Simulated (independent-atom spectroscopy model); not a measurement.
k-ratios are calculated against notional pure-element standards by Monte Carlo with 8000 tracks; absorption is included, secondary fluorescence is not, and H to Be give no line.

Question: At 20 keV and take-off angle 40° a compound of density 7.932 g/cm³ gives the k-ratios La Lα 0.0941, P Kα 0.206, Os Lα 0.528. It holds only these elements. What is its simplest formula?

Answer: The composition follows by iterating the matrix correction: LaP₁₂Os₄, with mass fractions La 10.9 %, P 29.2 %, Os 59.8 %. The matrix corrections, mass fraction over k-ratio, are La 1.16, P 1.42, Os 1.13; the escaping fractions of the generated X-rays are La 0.81, P 0.52, Os 0.96.

Run: 0.68 s of CPU time on 1 thread of Intel(R) Xeon(R) Processor @ 2.60GHz (shared host), peak memory 0.87 GiB. The time includes the standards where they had not yet been cached.
